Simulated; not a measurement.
Clean, relaxed (101) surface of MoS2, space group R-3m (No. 166) (top face towards +c; atoms held fixed, by place in the list: 1, 2, 3, 4, 5, 6, 7, 8):

```yaml
crystal:
  lattice:
    - [6.26692, 0.00000, 0.00000]
    - [-1.56673, 6.02717, 0.00000]
    - [0.00000, 0.00000, 23.67333]
  atoms:
    - { symbol: S, position: [0.44553, 0.78211, 0.35905] }
    - { symbol: S, position: [0.94553, 0.78211, 0.35905] }
    - { symbol: Mo, position: [0.26689, 0.06757, 0.38667] }
    - { symbol: Mo, position: [0.76689, 0.06757, 0.38667] }
    - { symbol: S, position: [0.58826, 0.35303, 0.41428] }
    - { symbol: S, position: [0.08826, 0.35303, 0.41428] }
    - { symbol: S, position: [0.71242, 0.84969, 0.47238] }
    - { symbol: S, position: [0.21242, 0.84969, 0.47238] }
    - { symbol: Mo, position: [0.53334, 0.13332, 0.49510] }
    - { symbol: Mo, position: [0.03334, 0.13332, 0.49510] }
    - { symbol: S, position: [0.85627, 0.42505, 0.52691] }
    - { symbol: S, position: [0.35627, 0.42505, 0.52691] }
    - { symbol: S, position: [0.98299, 0.93194, 0.58882] }
    - { symbol: S, position: [0.48299, 0.93194, 0.58882] }
    - { symbol: Mo, position: [0.80537, 0.22146, 0.60649] }
    - { symbol: Mo, position: [0.30537, 0.22146, 0.60649] }
    - { symbol: S, position: [0.09437, 0.37745, 0.66835] }
    - { symbol: S, position: [0.59437, 0.37745, 0.66835] }
```

Computed with DFT PBE+D3(BJ), scalar-relativistic, plane waves, PAW. Cutoff 420 eV; k points 5×5×1 on the computed 18-atom cell (Γ-centred); Gaussian smearing, width 0.10 eV; no spin polarisation. The cell repeats along c with a dipole correction in the vacuum.

Ge (atom) is adsorbed on the top face, one adsorbate per 37.8 Å², and relaxed from 2 starting sites (fractions of a and b). The adsorption energy is E(slab + adsorbate) − E(slab) − E(free adsorbate, spin-polarised where open-shell). Heights count from the highest slab atom after relaxation. Δφ is the top face's. Δp counts per cell along +c. Bonded neighbours lie within 1.25 times the sum of covalent radii (1.35 for H) and, on that scale, within 12 % of the closest. With the adsorbate the cell is lengthened along c to keep the vacuum.

```json
{"start": "top (S) at (0.59, 0.38)", "ends at": "(0.50, 0.06), 4 bonded neighbours (Mo and S)", "E_ads (eV)": "-3.84", "height (Å)": "0.50", "shortest contact": "Ge–S 2.34 Å", "Δφ (eV)": "-0.97", "Δp (e·Å)": "+0.187"}
{"start": "hollow (S-S-S) at (0.93, 0.71)", "ends at": "(0.95, 0.59), 3 bonded neighbours (Mo and S), largest slab move 0.9 Å", "E_ads (eV)": "-3.63", "height (Å)": "-0.32", "shortest contact": "Ge–S 2.34 Å", "Δφ (eV)": "-0.92", "Δp (e·Å)": "+0.172"}
```

Among the sites tried, the lowest end comes from the top (S) at (0.59, 0.38) start; other sites may lie lower.

Each end is the local minimum or symmetric point that its start leads to. The slab is only 6.7 Å thick, so the energies aren't converged with thickness.

The reference crystal is a form of MoS2, which isn't its usual structure.

Cost: 3 runs of about 59 core-minutes in all, on Intel Xeon 6975P-C (Granite Rapids) (shared hosts).